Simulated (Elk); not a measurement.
An inverse problem

Cell vectors (Å):

```
 3.2493  0.0000  0.0000
-1.6247  2.8140  0.0000
 0.0000  0.0000  5.2057
```

```json
{"atom": "Zn", "a": "0.3333", "b": "0.6667", "c": "0.5000"}
{"atom": "Zn", "a": "0.6667", "b": "0.3333", "c": "0.0000"}
{"atom": "X", "a": "0.6667", "b": "0.3333", "c": "0.3790"}
{"atom": "X", "a": "0.3333", "b": "0.6667", "c": "0.8790"}
```

Level of theory: LDA, all-electron APW+lo in Elk 11.2.3 with local patches, scalar-relativistic. k mesh 8×8×6, Fermi-Dirac smearing of 0.027 eV, RKmax 7.5, momentum cutoff 8 bohr⁻¹.

Directional Compton profiles J(p) of the electrons in bands (cores left out) of a crystal in the impulse approximation, Kohn-Sham momentum density, no correlation correction, a cell; Cartesian axes as in the cell vectors.

- Directions: x, y, z

```tsv
momentum (bohr⁻¹)	profile first (bohr)
0	12.86
0.25	12.7
0.5	11.69
0.75	10.2
1	8.464
1.25	6.781
1.5	5.723
1.75	4.939
2	4.226
2.25	3.484
2.5	2.902
2.75	2.439
3	2.048
3.25	1.681
3.5	1.371
3.75	1.127
4	0.928
```

**Question.** All X atoms are one element. Which one was computed?

**Answer.** O; the crystal is ZnO (P6_3mc).

Limits of these numbers: this read-out of Elk was held against a second program or published values on a few crystals only; momentum cutoff trims the tails of tight shells.

The Elk run behind this (4 atoms in its input, one SCF iteration) needed 1.9 min (wall time) on 2 threads of Intel Xeon 6975P-C (Granite Rapids). Command: `OMP_NUM_THREADS=2 elk`. The host was shared with other jobs, which can slow a run.
